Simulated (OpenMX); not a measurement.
Crystal: NdTe.

```xyz
2
Lattice="0.0000 3.1310 3.1310 3.1310 0.0000 3.1310 3.1310 3.1310 0.0000" Properties=species:S:1:pos:R:3 pbc="T T T"
Nd    0.0000    0.0000    0.0000
Te    3.1310    3.1310    3.1310
```

* Program: OpenMX 3.8.5
* Task: single point
* Functional: PBE
* Potentials or basis: OpenMX 2013 PBE set, Nd8.0-s3p2d2f1, Te7.0-s3p2d2f1, grid cutoff 500 Ry
* k mesh: 7 × 7 × 7
* Occupations: fermi-dirac, width 0.05 eV
* Spin: collinear spin, ferromagnetic start
* Starting moments: [3.0, 0.0] μB

On this cell: pressure 6.0 GPa; largest force zero by symmetry; net moment 3.77 μB per cell; site moments Nd +3.73; Te +0.04 μB; band gap on the k mesh none (metal or under the smearing width).

The same run follows on a disturbed copy (atoms moved at random, drawn with an rms of 0.05 Å):

```
CELL_PARAMETERS angstrom
0.00000 3.13100 3.13100
3.13100 0.00000 3.13100
3.13100 3.13100 0.00000
ATOMIC_POSITIONS crystal
Nd 0.00619 0.00062 0.99032
Te 0.50126 0.49894 0.50359
```

Problem. What does the disturbed cell give?

Solution. The energy (extrapolated to zero smearing) moves by +4.1 meV/atom; pressure 6.1 GPa; largest force 0.335 eV/Å; net moment 3.77 μB per cell; site moments Nd +3.73; Te +0.04 μB; band gap on the k mesh none (metal or under the smearing width).

Forces on the atoms (eV/Å):
```
Nd   0.241  0.176 -0.138
Te  -0.249 -0.177  0.136
```

Caveats: the magnetic or orbital state may not be the lowest; spin-orbit coupling is left out, which moves the levels of the heavy elements; the basis of atomic orbitals isn't converged, which shifts pressures, moduli and gaps; without U or exact exchange the f levels are misplaced, which can close gaps and shift moments and volumes.

Timing: of two timed runs behind this (PBE single point; inputs of 2 atoms), the shorter took 6.9 min of wall time and the longer 9.7 min, on one thread of AMD EPYC 9R45 (Zen 5). Launch command: `openmx NdTe.dat -nt 1 > NdTe.std`. The hosts were shared with other jobs, which can slow a run.
